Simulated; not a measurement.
Crystal: MnPt3.

```
Pt Mn
1.0
     3.90000    0.00000    0.00000
     0.00000    3.90000    0.00000
     0.00000    0.00000    3.90000
Pt Mn
3 1
Direct
  0.50000 0.50000 0.00000
  0.50000 0.00000 0.50000
  0.00000 0.50000 0.50000
  0.00000 0.00000 0.00000
```

| Property | Result |
| --- | --- |
| Program | unnamed code |
| Task | single point |
| Functional | PBE |
| Potentials or basis | built-in PAW |
| Cutoff | 420 eV (not typed: the program's choice for these potentials) |
| k mesh | 7 × 7 × 7 |
| Occupations | fermi-dirac, width 0.05 eV |
| Spin | collinear spin, ferromagnetic start |
| Starting moments | [0.0, 0.0, 0.0, 4.0] μB |

On this cell: pressure 4.8 GPa; largest force zero by symmetry; net moment 4.23 μB per cell; site moments Pt +0.16; Mn +3.76 μB; band gap on the k mesh none (metal or under the smearing width).

The same run follows on a disturbed copy (atoms moved at random, drawn with an rms of 0.05 Å):

```
Pt Mn
1.0
     3.90000    0.00000    0.00000
     0.00000    3.90000    0.00000
     0.00000    0.00000    3.90000
Pt Mn
3 1
Direct
  0.50508 0.49345 0.00350
  0.50341 0.98534 0.50385
  0.99407 0.50138 0.50788
  0.99933 0.99459 0.01208
```

Question: What does the disturbed cell give?

Answer: The energy (extrapolated to zero smearing) moves by +9.4 meV/atom; pressure 5.2 GPa; largest force 0.852 eV/Å; net moment 4.23 μB per cell; site moments Pt +0.16; Mn +3.75 μB; band gap on the k mesh none (metal or under the smearing width).

Forces in eV/Å, atoms in the order of the input:
```
Pt  -0.408 -0.238  0.148
Pt  -0.345  0.741  0.094
Pt   0.626 -0.573 -0.074
Mn   0.127  0.070 -0.168
```

Stress tensor (GPa, compression positive):
```
 5.27 -0.27 -0.11
-0.27  5.13 -0.05
-0.11 -0.05  5.07
```

Time and hardware: of two timed runs behind this (PBE single point; inputs of 4 atoms), the shorter took 4.9 s of wall time and the longer 61 s, on one thread of Intel Xeon at 2.3 GHz. Launch command: `dft run input.yaml --threads 1 --pin off --max-ram 3584MiB --backend cpu --events-out ev --progress --plain --runs-dir out`. The hosts were shared, so the times are rough. The program was a development build.
